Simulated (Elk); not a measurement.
Deep levels in CeAg

```
CELL_PARAMETERS angstrom
3.20302 0.00000 0.00000
0.00000 3.20302 0.00000
0.00000 0.00000 4.63880
ATOMIC_POSITIONS crystal
Ce 0.50000 0.50000 0.50000
Ag 0.00000 0.00000 0.00000
```

Atoms are numbered in the order listed.

Structure from Materials Project entry mp-11841 (possibly hypothetical), not relaxed further.

Where the f shell is localised, expect the real compound to differ from this run without U.

Runs of this kind can end on a higher state of the open shell or of the magnetic order, so this needn't be the ground state of the method.

The calculation used DFT, PBE, all-electron APW+lo, Dirac cores, scalar-relativistic bands (Elk 11.2.3 with local patches).

Numerical set-up: a Γ-centred 9×9×6 k mesh, Fermi–Dirac smearing of 0.0272 eV, R·Kmax = 8 on the mean sphere radius, lmax = 10, spin-polarised from start moments Ce1 up, ending with a cell moment of 0.31 μB; no run of a second program bears this one out, and levels, gaps and moments can depend on Elk's basis and start.

Levels are Kohn–Sham eigenvalues in eV below the Fermi level. Cores are solved by the Dirac equation on point nuclei, without Breit or QED terms; the bands are scalar-relativistic. These are initial-state values: measured binding energies are usually larger (except deep s levels of the heaviest atoms), while splittings and shifts carry over better.

Ce1 (sphere radius 2.79 bohr, 55.82 e inside): 1s 40230.5, 2s 6434.0, 2p1/2 6073.9, 2p3/2 5627.3, 3s 1381.05, 3p1/2 1228.67, 3p3/2 1140.90, 3d3/2 874.63, 3d5/2 855.79, 4s 274.85, 4p1/2 218.25, 4p3/2 199.39, 4d3/2 106.49, 4d5/2 103.18
Ag2 (sphere radius 2.60 bohr, 45.99 e inside): 1s 25313.6, 2s 3724.1, 2p1/2 3460.6, 2p3/2 3285.2, 3s 680.71, 3p1/2 575.88, 3p3/2 544.93, 3d3/2 359.43, 3d5/2 353.19

(1) What are the spin–orbit splittings of the core shells of Ce1?

Answers

(1) 2p 446.6 eV, 3p 87.8 eV, 3d 18.8 eV, 4p 18.9 eV, 4d 3.3 eV.

The Elk run behind this (2 atoms in its input) took 8.3 min of wall time on one thread (processor not recorded).
